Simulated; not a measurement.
B interstitial in BN

Level of theory: DFT PBE+D3(BJ), scalar-relativistic, plane waves, PAW. (420 eV cutoff, 2×2×2 k-mesh, shifted by half a step, Gaussian smearing of 0.01 eV, collinear spin in charge 0, +2 alone)

Host crystal, relaxed:

```
B N
1.0
     0.00000    3.33948    2.16883
     1.25384    0.00000    2.16883
     1.25384    3.33948    0.00000
B N
1 1
Direct
  0.00011 0.00011 0.99989
  0.66659 0.66659 0.33341
```

Supercell of 24 atoms, rows in host cell vectors: 3 -1 -2; -2 0 3; 0 -2 -1. Atoms relax at the host's cell from a start displaced at random by 0.06 Å near the defect, so other minima may exist. The cell is small, so energies carry finite-size errors of tenths of an eV. The host's Kohn–Sham gap is 3.54 eV.

Defect: B interstitial at (0.312, 0.333, 0.188) of the host cell, charge +3.

Task: Give the relaxed supercell.

Result:
```
B N
1.0
    -3.76153    3.33948    4.33766
     3.76153    3.33948   -4.33766
    -3.76153   -3.33948   -4.33766
B N
13 12
Cartesian
  -3.7372 -0.0737 -2.0799
  1.2557 3.5953 -4.3435
  -1.2072 3.5952 -4.3434
  0.0243 3.4172 -2.1712
  -2.4723 3.2423 2.1702
  -2.4304 -0.1312 -4.3570
  -2.4841 3.3961 -2.1020
  -1.2406 -0.0971 -2.1674
  -1.2825 3.2082 -0.0195
  -3.7372 3.1135 -4.4144
  -3.7372 3.3457 0.0353
  -1.2288 0.0566 -6.4397
  -3.7373 -1.9816 -3.5279
  0.0243 3.5950 -3.6059
  1.2759 3.3201 -1.4449
  -1.2273 3.3201 -1.4449
  -3.7372 -0.5111 -3.5989
  -2.5668 3.6585 -3.6175
  -2.4786 0.0544 -1.4267
  -2.4752 3.3036 0.7342
  2.6153 3.6586 -3.6175
  -4.9959 0.0543 -1.4267
  -3.7372 3.3748 -1.4184
  -3.7372 3.0672 2.8739
  -1.2377 -0.0358 -3.6035
```
Around the defect: 1 N at 1.47 Å, 2 N at 1.57 Å, 1 B at 1.81 Å. The run ended with a moment of 0.00 μB (no spin polarisation).

This form isn't the usual stable structure of the compound.

Cost: 5 runs of about 15 core-minutes in all, on Arm Neoverse V2 (shared hosts).